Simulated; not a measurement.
# ZnCdS2: the cost of one run

Method: DFT, plane waves, PAW, no spin polarisation.

## (1) The structure to begin with

The cell holds 16 atoms (Cd4S8Zn4): a = 7.914 Å, b = 7.914 Å, c = 5.701 Å, α = 90.00°, β = 90.00°, γ = 90.00°.

Coordinates:

```xyz
16
Lattice="7.9142 0.0000 0.0000 0.0000 7.9142 0.0000 0.0000 0.0000 5.7009" Properties=species:S:1:pos:R:3 pbc="T T T"
Zn    0.0000    0.0000    2.8504
Cd    1.9785    1.9785    0.0000
S     1.9785    0.0000    1.5732
S     0.0000    1.9785    4.1277
Zn    0.0000    3.9571    2.8504
Cd    1.9785    5.9356    0.0000
S     1.9785    3.9571    1.5732
S     0.0000    5.9356    4.1277
Zn    3.9571    0.0000    2.8504
Cd    5.9356    1.9785    0.0000
S     5.9356    0.0000    1.5732
S     3.9571    1.9785    4.1277
Zn    3.9571    3.9571    2.8504
Cd    5.9356    5.9356    0.0000
S     5.9356    3.9571    1.5732
S     3.9571    5.9356    4.1277
```

## (2) Run 1: PBEsol

input.yaml

```yaml
crystal:
  lattice:
    - [7.9141757452, 0.0, 0.0]
    - [0.0, 7.9141757452, 0.0]
    - [0.0, 0.0, 5.7008858473]
  atoms:
    - { symbol: Zn, position: [0.0, 0.0, 0.5] }
    - { symbol: Cd, position: [0.25, 0.25, 0.0] }
    - { symbol: S, position: [0.25, 0.0, 0.275963294] }
    - { symbol: S, position: [0.0, 0.25, 0.724036706] }
    - { symbol: Zn, position: [0.0, 0.5, 0.5] }
    - { symbol: Cd, position: [0.25, 0.75, 0.0] }
    - { symbol: S, position: [0.25, 0.5, 0.275963294] }
    - { symbol: S, position: [0.0, 0.75, 0.724036706] }
    - { symbol: Zn, position: [0.5, 0.0, 0.5] }
    - { symbol: Cd, position: [0.75, 0.25, 0.0] }
    - { symbol: S, position: [0.75, 0.0, 0.275963294] }
    - { symbol: S, position: [0.5, 0.25, 0.724036706] }
    - { symbol: Zn, position: [0.5, 0.5, 0.5] }
    - { symbol: Cd, position: [0.75, 0.75, 0.0] }
    - { symbol: S, position: [0.75, 0.5, 0.275963294] }
    - { symbol: S, position: [0.5, 0.75, 0.724036706] }
kpoints:
  mp_grid: { grid: [2, 2, 2] }
hamiltonian:
  xc: pbesol
scf:
  occupations: { method: fermi_dirac, width: 0.039 }
md:
  ensemble: nvt_nose_hoover
  temperature: 450
  timestep: 1.5
  n_steps: 20
  initial_velocities: maxwell_boltzmann
  seed: 5093
```

Started as:

```bash
dft run input.yaml --threads 4 --pin off --max-ram 4608MiB --backend cpu --events-out ev --progress --plain --runs-dir out
```

What time and memory should one allow on 4 threads of Arm Neoverse N1, shared host?

About 1.9 min, with a peak of 1.3 GiB.
